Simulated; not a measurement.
# MnNi3 (Pm-3m): settings compared

Aim: see how the results for MnNi3 move with the level of theory and the settings. Levels: PBE0, PBEsol0, B3LYP, r2SCAN0. Tasks: single point.

Program: an electronic-structure code. These are calculated values, not measurements. Logs are shortened: lines on timing, memory, paths and dates and some standing lists are left out, and cuts for length are marked.

## (1) The crystal as given

The structure is cubic, space group Pm-3m (No. 221). The conventional cell has a = 3.593 Å, b = 3.593 Å, c = 3.593 Å, α = 90.00°, β = 90.00°, γ = 90.00°. Around Ni (site symmetry 4/mmm) lie 8 Ni at 2.54 Å and 4 Mn at 2.54 Å. Around Mn (site symmetry m-3m) lie 12 Ni at 2.54 Å.

## (2) Single point, PBE0, collinear spin, ferromagnetic start

The input, input:

```
crystal:
  lattice:
    - [3.593, 0.0, 0.0]
    - [0.0, 3.593, 0.0]
    - [0.0, 0.0, 3.593]
  atoms:
    - { symbol: Ni, position: [0.5, 0.5, 0.0], spin: 1.0 }
    - { symbol: Ni, position: [0.5, 0.0, 0.5], spin: 1.0 }
    - { symbol: Ni, position: [0.0, 0.5, 0.5], spin: 1.0 }
    - { symbol: Mn, position: [0.0, 0.0, 0.0], spin: 4.0 }
hamiltonian:
  xc: pbe0
  pseudopotentials: { kind: paw }
magnetization:
  spin_polarized: true
kpoints:
  mp_grid: { grid: [4, 4, 4] }
scf:
  occupations: { method: fermi_dirac, width: 0.05 }
output:
  forces: true
  stress: true
  eigenvalues: true
```

Potentials or basis: built-in PAW.

Log:

```text
Warning: output.stress: scf.convergence.dr2_threshold = 1e-7 eV (the SCF's general default) is looser than the 4e-10 eV advised for a printed stress (1e-10 eV for each atom of the cell: 4). What an SCF threshold leaves in a stress goes as its square root, and in the free energy as the threshold itself, and one threshold admits the most on a small cell: of the crystals measured, under no hybrid functional and no lock of the moments, on runs that ended without the residual-converged pass, on stresses that held no estimate of that error, the worst erred by over 100 MPa in a component at 1e-7 eV an atom and by under 5 at 1e-10. Set scf.convergence.dr2_threshold to 4e-10 eV or tighter. The threshold is an SCF's pass mark: one that does not reach it within its budget of iterations ends unconverged, or closes short of it on a stop that the run arms, and scf.convergence.dr2_threshold's page says what that costs each kind of run
Warning: output.stress: scf.exx.energy_threshold = 1e-6 eV is looser than the 4e-8 eV advised for a stress under a hybrid functional (1e-8 eV for each atom of the cell: 4). Every SCF of the exchange loop can meet its threshold on dr2 while the loop round them stops early: no threshold on dr2 bounds what that leaves in the stress. Set scf.exx.energy_threshold to 4e-8 eV or tighter. The threshold is the loop's pass mark: a loop that does not reach it within its budget of cycles ends unconverged, and scf.exx.energy_threshold's page has the law
GPUs: using 1 of 1 available (devices: 1).
Engine: dft, x86_64-unknown-linux-gnu
Pseudopotentials: kind: paw
Pseudopotential: Ni, paw, valence charge 18, recommended cutoff 420 eV (normal), Ni.paw
Pseudopotential: Mn, paw, valence charge 15, recommended cutoff 420 eV (normal), Mn.paw
Functional definition: PBE0
  parameter a = 0.25
  parameter kappa = 0.804
  parameter beta = 0.06672455060314922
  exchange = (1 - a)*pbe_x(kappa = kappa, mu = beta*pi^2/3) + a*exact_x
  correlation = pbe_c(beta = beta)
device memory: the entry about to start is reckoned to put 0.8 GiB on a device that reports 66.9 GiB free (of which the cap on the GPU budget leaves the run 18.0 GiB)
GPU FFT provider: cuFFT
GPU libraries: cuBLAS 13.8.2, cuFFT 12.4.0, cuSOLVER 12.3.4
Crystal: 4 atoms, lattice volume = 46.384 Å³
Basis set: ecut = 420 eV, 925 PW (Γ), exchange–correlation on 50×50×50 points (8 copies of the dense FFT grid, shifted against one another)
Bands: 46, of which v1, the nominal top of the filled ones, is band 35 counted from 1 (34 counted from 0)
Symmetry: 48 space group operations
Space group: Pm-3m (ITA 221), of the structure as read, at distance tolerance 3.6e-5 Å
Magnetic group: BNS 221.92 (UNI 1594), of the structure as read, at distance tolerance 3.6e-5 Å
k-points: 10 of 64
Non-local potential: Ni, projectors of the file, l = 0: 3, l = 1: 2, l = 2: 3, l = 3: 1
Non-local potential: Mn, projectors of the file, l = 0: 3, l = 1: 2, l = 2: 3, l = 3: 1
PAW form: soft (Blöchl's): semilocal exchange-correlation on the pseudo side does not see the compensation charge
PAW frozen core: Ni, regenerated for the run's functional, and the local potential with it (the file was generated under x = pbe(κ = 0.804, μ = 0.2195149727645171), c = pbe(β = 0.06672455060314922))
PAW frozen core: Mn, regenerated for the run's functional, and the local potential with it (the file was generated under x = pbe(κ = 0.804, μ = 0.2195149727645171), c = pbe(β = 0.06672455060314922))
PAW one-centre angular grid: Ni, 590 points (default); XC on 64 Gauss nodes
PAW one-centre angular grid: Mn, 590 points (default); XC on 64 Gauss nodes
Initial density: superposition of atomic densities (chi_scale 0.1, normalization cell)
Starting moments: Σ|m| = 7 μB on 4 of 4 sites
Initial wavefunctions: pseudopotential atomic-orbital guess
GPU buffer pool allocated for 15625 grid points (all kernels)
GPU transforms: local potential and band sums: pruned to the plane-wave sphere, on 25×25×25
Functional: x = pbe(κ = 0.804, μ = 0.2195149727645171), c = pbe(β = 0.06672455060314922), warm-up for x = 0.75 pbe(κ = 0.804, μ = 0.2195149727645171) + 0.25 exact, c = pbe(β = 0.06672455060314922)
iter 1 solved again at ethr=7.46e-3 eV; its pass at ethr=1.00e-1 eV (dr2=5.15e0 eV) is discarded
SCF iter   1: F=—  HF=-21418.165049 eV  |F-HF|=—  |Δ(HF+E_count)|=         —  Δρ=8.65e-2 (↑6.37e-2 ↓8.65e-2)  dr2=5.22e0  dr2_m=1.24e0  M=5.083 μB ∫|m|=5.126 μB  β_m=0.30  ethr=7.46e-3  ⟨swp⟩=2.9  Hψ=4477  notcnv=0
preconditioner: auto → Kerker (q_TF=auto, 2.915 Å⁻¹)  [metal: Δε(μ)=0.039 eV  Ē_g=9.333 eV  σ=0.050 eV  W_gap=0.19  n_scr=18 (ndim 8)  ℏωp=33.2 eV  f_vac=0.000  D(μ)=4.87/eV (n_scr^D=80)]
spin=Collinear: Kerker preconditioning applied to the charge; magnetization (m = ρ↑ − ρ↓) channel mixes plain (no charge-response kernel on spin).
SCF iter   2: F=—  HF=-21418.387299 eV  |F-HF|=—  |Δ(HF+E_count)|=   2.22e-1  Δρ=6.32e-2 (↑2.56e-2 ↓6.32e-2)  dr2=2.63e0  dr2_m=1.97e-1  M=5.829 μB ∫|m|=5.949 μB  β_m=0.30  ethr=7.46e-3  ⟨swp⟩=2.8  Hψ=1870  notcnv=0
iter 3 solved again at ethr=1.53e-4 eV; its pass at ethr=3.81e-3 eV (dr2=1.05e-1 eV) is discarded
SCF iter   3: F=—  HF=-21418.263588 eV  |F-HF|=—  |Δ(HF+E_count)|=   1.24e-1  Δρ=2.33e-2 (↑1.46e-2 ↓2.33e-2)  dr2=1.08e-1  dr2_m=1.23e-1  M=5.481 μB ∫|m|=5.608 μB  β_m=0.30  ethr=1.53e-4  ⟨swp⟩=4.2  Hψ=3756  notcnv=0  defer=9
SCF iter   4: F=—  HF=-21418.314164 eV  |F-HF|=—  |Δ(HF+E_count)|=   5.06e-2  Δρ=1.61e-2 (↑1.04e-2 ↓1.61e-2)  dr2=5.94e-2  dr2_m=5.67e-2  M=5.477 μB ∫|m|=5.630 μB  β_m=1.00  ethr=1.53e-4  ⟨swp⟩=3.9  Hψ=2230  notcnv=0  defer=8
[... 225 lines left out ...]
SCF iter  18: F=-21412.527475 eV  HF=-21412.527475 eV  |F-HF|=2.55e-11  |Δ(HF+E_count)|=   1.33e-8  Δρ=8.90e-7 (↑8.02e-7 ↓8.90e-7)  dr2=3.81e-9  dr2_m=2.26e-10  M=5.812 μB ∫|m|=7.212 μB  ethr=1.25e-11  ⟨swp⟩=4.7  Hψ=2074  notcnv=0  defer=1
SCF 12 converged in 18 iterations: F = -21412.527475 eV  dr2 = 3.81e-9
  Residual-converged pass: ⟨swp⟩=3.0  Hψ=1615  notcnv=0  max |occ|·‖R‖ = 2.4e-6 eV (tolerance 2.4e-6 eV)  dr2=3.81e-9  dr2_m=2.27e-10  dr2_onsite=2.38e-10  max |Δocc| = 3.0e-13
hybrid outer 11: dexx = +5.018e-4 eV, tail = 3.47e-5 eV, magnetization grown 1.0020 times (not accepted), Δε = 3.63e-2 eV (about 2.04e-2 eV left of the loop's levels)
GPU FFT provider: cuFFT
GPU libraries: cuBLAS 13.8.2, cuFFT 12.4.0, cuSOLVER 12.3.4
GPU buffer pool allocated for 15625 grid points (all kernels)
GPU transforms: local potential and band sums: pruned to the plane-wave sphere, on 25×25×25
Exchange kernel: α = 0.2500, full range, Wigner–Seitz truncation, v(0) = 7079.0877 eV·Å³, q-mesh 4×4×4, nearest image of the exchange supercell L = 14.37 Å, pair-density grid 18×18×18, without the augmentation charges, whose exchange is taken in its separable form by FFT convolution over the k-point mesh (sized by the pseudopotential files, 25×25×25 at the most), smooth part of the exact exchange by density-matrix convolution in up to 1.51 GiB of GPU memory as planned if the GPU has room (build and FFT work areas not counted)
Frozen-core exchange: fock
SCF iter   1: F=—  HF=-21412.527470 eV  |F-HF|=—  |Δ(HF+E_count)|=         —  Δρ=9.01e-6 (↑6.27e-6 ↓9.01e-6)  dr2=4.45e-8  dr2_m=1.39e-8  M=5.812 μB ∫|m|=7.212 μB  β_m=0.30  ethr=1.37e-8  ⟨swp⟩=4.2  Hψ=1941  notcnv=0
preconditioner: auto → none  [insulator: Δε(μ)=0.194 eV  Ē_g=12.331 eV  σ=0.050 eV  W_gap=0.65  n_scr=18 (ndim 8)  ℏωp=33.2 eV  f_vac=0.000  D(μ)=0.97/eV (n_scr^D=6)]
SCF iter   2: F=—  HF=-21412.527470 eV  |F-HF|=—  |Δ(HF+E_count)|=   8.94e-8  Δρ=1.06e-5 (↑4.29e-6 ↓1.06e-5)  dr2=1.62e-8  dr2_m=1.92e-8  M=5.812 μB ∫|m|=7.212 μB  β_m=0.52  ethr=3.21e-11  ⟨swp⟩=4.7  Hψ=2834  notcnv=0
SCF iter   3: F=—  HF=-21412.527470 eV  |F-HF|=—  |Δ(HF+E_count)|=   1.67e-8  Δρ=6.60e-6 (↑4.54e-6 ↓6.60e-6)  dr2=6.48e-9  dr2_m=9.36e-9  M=5.812 μB ∫|m|=7.212 μB  β_m=0.76  ethr=1.53e-11  ⟨swp⟩=4.1  Hψ=1838  notcnv=0  defer=4
SCF iter   4: F=—  HF=-21412.527470 eV  |F-HF|=—  |Δ(HF+E_count)|=   2.52e-8  Δρ=9.40e-6 (↑6.25e-6 ↓9.40e-6)  dr2=9.70e-8  dr2_m=3.82e-9  M=5.812 μB ∫|m|=7.212 μB  β_m=0.55  ethr=7.48e-12  ⟨swp⟩=4.5  Hψ=2524  notcnv=0  recentre
SCF iter   5: F=-21412.527470 eV  HF=-21412.527470 eV  |F-HF|=9.28e-10  |Δ(HF+E_count)|=   1.89e-8  Δρ=1.74e-6 (↑1.74e-6 ↓4.89e-7)  dr2=9.49e-10  dr2_m=3.03e-10  M=5.812 μB ∫|m|=7.212 μB  ethr=7.48e-12  ⟨swp⟩=4.2  Hψ=2443  notcnv=0
SCF 13 converged in 5 iterations: F = -21412.527470 eV  dr2 = 9.49e-10
  Residual-converged pass: ⟨swp⟩=2.5  Hψ=1321  notcnv=0  max |occ|·‖R‖ = 1.3e-6 eV (tolerance 1.4e-6 eV)  dr2=9.47e-10  dr2_m=3.04e-10  dr2_onsite=5.15e-10  max |Δocc| = 1.0e-13
hybrid outer 12: dexx = +1.559e-7 eV, tail = 1.18e-8 eV, Δε = 8.25e-4 eV (about 2.60e-4 eV left of the loop's levels), ΔF = 4.21e-29 eV/Å (tail 1.33e-29)
this state was not tested for a lower state beside it, because the functional holds exact exchange (a hybrid, or Hartree-Fock), whose exchange loop this test does not read (fock_operator); the stability check (scf.self_checks: high) cannot read this state: a pseudopotential is PAW: the check reads norm-conserving sets alone
hybrid SCF converged: 12 outer / 96 inner (+19 warm-up), last move |dexx| = 1.56e-7 eV, tail = 1.18e-8 eV
Magnetization: 5.8123 μB (37.4061 up, 31.5939 down)
Absolute magnetization: 7.2119 μB (∫|ρ↑−ρ↓|, with the PAW one-centre terms)
Spin contamination: 0.4170 ħ² per cell (⟨S²⟩ above its minimum at these occupations)
Per-site moments (μB) at R_I (Å): [(0.756282356836264, 1.048011799231347), (0.7562823568362635, 1.048011799231347), (0.7562823568362637, 1.048011799231347), (3.9108555588727065, 1.048011799231347)]
Free energy (F): -21412.527470 eV
Frozen-core exchange: fock
Harris-Foulkes:  -21412.527470 eV  (|F-HF|=9.28e-10)
Internal energy: -21412.519659 eV  (E = F + TS)
E sigma→0 (E₀):  -21412.523565 eV
Entropy (-TS):   -0.007811 eV (-1.953 meV/atom)
Fermi energy:    17.038869 eV
--- Per-component energies (eV) ---
  E_band       = -1322.825145
  E_kinetic    = 1155.538483
  E_local      = -12396.966253  (includes V_loc(G=0)·N_el)
  E_nonlocal   = 2176.026595
  E_hartree    = 5194.071207
  E_xc         = -283.269226
  E_vxc        = -363.858051  (∫ρ·V_xc dr)
  E_exx        = -382.078275  (= α·E_x^exact, valence–valence)
  E_paw        = -5909.216167  (= ΣΔE_a)
  E_vpaw       = -1517.557200  (= ΣTr[D̂ρ^β])
  E_aug_tail   = 0.001448  (compensation charges beyond the density's cutoff)
  E_ewald      = -10965.756493
  E_core_change = -0.870978  (= ΣΔE_core)
  E_smearing   = -0.007811  (= −TS)
  E_closure    = 0.000000  (closes the sum)
  Σ components = -21412.527470   (vs F -21412.527470, Δ=0.00e0)
--- Forces (eV/Å), atoms counted from 1 ---
  atom   1  Ni     0.00000000     0.00000000     0.00000000
  atom   2  Ni     0.00000000    -0.00000000    -0.00000000
  atom   3  Ni     0.00000000    -0.00000000    -0.00000000
  atom   4  Mn    -0.00000000     0.00000000    -0.00000000
  max |Σ_I F_I| component: 9.47e-29 eV/Å
--- Stress (GPa, compression-positive) ---
       -1.107067       0.000000       0.000000
        0.000000      -1.107067       0.000000
        0.000000       0.000000      -1.107067
  P = ⅓ Tr σ = -1.1071 GPa (-11.071 kbar)
--- Band table (eV; the first three rows and the last of 20) ---
  k-point 0 ↑: bands = ["-92.9148", "-92.8865", "-92.8865", "-70.2091", "-52.0160", "-52.0160", "-52.0160", "-51.5728", "-51.5728", "-51.5728", "-51.5667", "-51.5667", "-51.5667", "-37.5491", "-37.5491", "-37.5491", "7.1227", "10.1036", "10.1036", "10.6927", "10.6927", "10.6927", "10.8239", "12.5295", "12.5295", "12.5295", "13.8087", "13.8087", "14.4906", "14.4906", "14.4906", "14.5808", "14.5808", "14.6731", "15.1177", "15.1177", "15.1177", "20.3315", "20.3315", "20.3315", "27.2918", "27.2918", "27.6826", "32.5331", "32.5331", "32.5331"]
  k-point 1 ↑: bands = ["-92.9111", "-92.8901", "-92.8864", "-70.2090", "-52.0134", "-52.0134", "-52.0113", "-51.5777", "-51.5735", "-51.5735", "-51.5686", "-51.5686", "-51.5675", "-37.5531", "-37.5494", "-37.5494", "7.9995", "10.3999", "10.4600", "10.9396", "11.0085", "11.0085", "11.1406", "12.2429", "12.7558", "12.7558", "13.5508", "13.5980", "13.5980", "13.9239", "14.2395", "14.3116", "14.4577", "14.4577", "14.4789", "14.5104", "15.1029", "16.6178", "22.2903", "22.2903", "27.5249", "27.7070", "29.9482", "29.9482", "30.6545", "31.4662"]
  k-point 2 ↑: bands = ["-92.9053", "-92.8959", "-92.8864", "-70.2089", "-52.0106", "-52.0106", "-52.0067", "-51.5829", "-51.5750", "-51.5750", "-51.5694", "-51.5694", "-51.5687", "-37.5575", "-37.5496", "-37.5496", "9.8428", "10.1808", "10.9023", "11.4824", "11.6309", "11.6606", "11.7538", "11.7538", "12.2464", "12.2464", "13.2888", "13.3537", "13.3537", "13.6086", "13.7142", "13.7142", "13.8395", "13.9072", "14.1589", "14.2635", "14.4687", "15.0900", "25.8111", "25.8111", "25.9799", "25.9799", "27.9981", "28.1275", "28.9118", "29.9911"]
  k-point 9 ↓: bands = ["-91.4694", "-91.4694", "-91.4694", "-64.7353", "-50.3290", "-50.2566", "-50.2566", "-50.2566", "-50.1238", "-50.1238", "-50.1228", "-50.1228", "-50.1228", "-31.6539", "-31.6539", "-31.6539", "11.5237", "12.1601", "12.1601", "12.1601", "13.9697", "13.9697", "13.9697", "14.4534", "14.4534", "14.4534", "14.7108", "14.7108", "15.9557", "16.3101", "16.3101", "16.3101", "18.5534", "18.5534", "18.5534", "20.7616", "20.7616", "20.7616", "21.9580", "21.9580", "25.5931", "26.0935", "26.0935", "26.0935", "39.1402", "39.1402"]
```

It took 48 s on 1 × NVIDIA H100 80GB HBM3 with 2 threads of AMD EPYC 7R13 (Zen 3), shared host; peak memory 1.8 GiB.

Results:

```
Free energy            : -21412.5275 eV
Pressure               : -1.1 GPa
Band gap on the k mesh : none (metal or under the smearing width)
Net moment             : 5.81 μB per cell
Absolute moment        : 7.21 μB per cell
Site moments           : Ni +0.76; Mn +3.91 μB
```

Levels at points of the mesh, in eV from the Fermi level:
Spin up:
```csv
k point,band 33,band 34,band 35,band 36,band 37,band 38,band 39,band 40,band 41,band 42
"(0.00, 0.00, 0.00)",-2.46,-2.37,-1.92,-1.92,-1.92,3.29,3.29,3.29,10.25,10.25
"(0.00, 0.00, -0.50)",-3.20,-3.13,-2.88,-2.78,-2.57,-1.95,8.77,8.77,8.94,8.94
"(0.00, -0.50, -0.50)",-3.47,-3.47,-3.47,-2.89,0.68,0.68,1.20,1.21,12.46,12.76
"(-0.50, -0.50, -0.50)",-2.35,-2.35,-2.12,-2.12,-0.31,-0.31,-0.31,0.54,6.58,6.58
```
Spin down:
| k point | band 29 | band 30 | band 31 | band 32 | band 33 | band 34 | band 35 | band 36 |
| --- | --- | --- | --- | --- | --- | --- | --- | --- |
| (0.00, 0.00, 0.00) | -0.78 | 2.11 | 2.11 | 2.11 | 2.92 | 2.92 | 2.92 | 3.92 |
| (0.00, 0.00, -0.50) | -2.10 | -1.49 | -1.08 | -1.08 | 2.22 | 3.06 | 3.06 | 3.40 |
| (0.00, -0.50, -0.50) | -2.01 | -1.96 | -1.96 | -1.62 | 0.94 | 2.87 | 2.87 | 3.65 |
| (-0.50, -0.50, -0.50) | -1.08 | -0.73 | -0.73 | -0.73 | 1.51 | 1.51 | 1.51 | 3.72 |

Caveat: the k mesh is coarse (spacing up to 0.44 Å⁻¹), so the values aren't converged, least of all with exact exchange; the magnetic or orbital state may not be the lowest; the pressure holds a Pulay correction of +0.4 GPa for the finite cutoff; the PAW data sets come from PBE, with cores solved anew for the run's functional, which leaves a small shift of forces and pressure; the thresholds are loose for stress.

## (3) Single point, PBEsol0, collinear spin, ferromagnetic start

Edit input of step 2 so:

```diff
@@ -11,3 +11,3 @@
 hamiltonian:
-  xc: pbe0
+  xc: { exchange: pbesol, correlation: pbesol, exx: { coeff: 0.25 } }
   pseudopotentials: { kind: paw }
@@ -23 +23,5 @@
   eigenvalues: true
+  write_density: true
+  write_potential: true
+  elf: true
+  volumetric_format: npy
```

Potentials or basis: built-in PAW.

It took 48 s on 1 × NVIDIA H100 80GB HBM3 with 2 threads of AMD EPYC 7R13 (Zen 3), shared host; peak memory 1.8 GiB.

It converged, with:

```
Free energy            : -21316.4102 eV
Pressure               : -7.6 GPa
Band gap on the k mesh : none (metal or under the smearing width)
Net moment             : 5.81 μB per cell
Absolute moment        : 7.12 μB per cell
Site moments           : Ni +0.75; Mn +3.90 μB
```

Levels at points of the mesh, in eV from the Fermi level:
Spin up:
| k point | band 34 | band 35 | band 36 | band 37 | band 38 | band 39 | band 40 | band 41 |
| --- | --- | --- | --- | --- | --- | --- | --- | --- |
| (0.00, 0.00, 0.00) | -2.28 | -1.84 | -1.84 | -1.84 | 3.30 | 3.30 | 3.30 | 10.29 |
| (0.00, 0.00, -0.50) | -3.05 | -2.80 | -2.69 | -2.45 | -1.87 | 8.81 | 8.81 | 8.96 |
| (0.00, -0.50, -0.50) | -3.37 | -3.37 | -2.82 | 0.75 | 0.75 | 1.26 | 1.27 | 12.49 |
| (-0.50, -0.50, -0.50) | -2.26 | -2.04 | -2.04 | -0.30 | -0.30 | -0.30 | 0.56 | 6.62 |
Spin down:
| k point | band 29 | band 30 | band 31 | band 32 | band 33 | band 34 | band 35 | band 36 |
| --- | --- | --- | --- | --- | --- | --- | --- | --- |
| (0.00, 0.00, 0.00) | -0.70 | 2.07 | 2.07 | 2.07 | 3.01 | 3.01 | 3.01 | 3.96 |
| (0.00, 0.00, -0.50) | -2.08 | -1.41 | -1.07 | -1.07 | 2.19 | 3.09 | 3.09 | 3.44 |
| (0.00, -0.50, -0.50) | -1.95 | -1.95 | -1.92 | -1.55 | 0.92 | 2.89 | 2.89 | 3.66 |
| (-0.50, -0.50, -0.50) | -0.98 | -0.62 | -0.62 | -0.62 | 1.51 | 1.51 | 1.51 | 3.74 |

Caveat: the k mesh is coarse (spacing up to 0.44 Å⁻¹), so the values aren't converged, least of all with exact exchange; the magnetic or orbital state may not be the lowest; the pressure holds a Pulay correction of +0.3 GPa for the finite cutoff; the PAW data sets come from PBE, with cores solved anew for the run's functional, which leaves a small shift of forces and pressure; the thresholds are loose for stress.

[end of part 1 of 2]
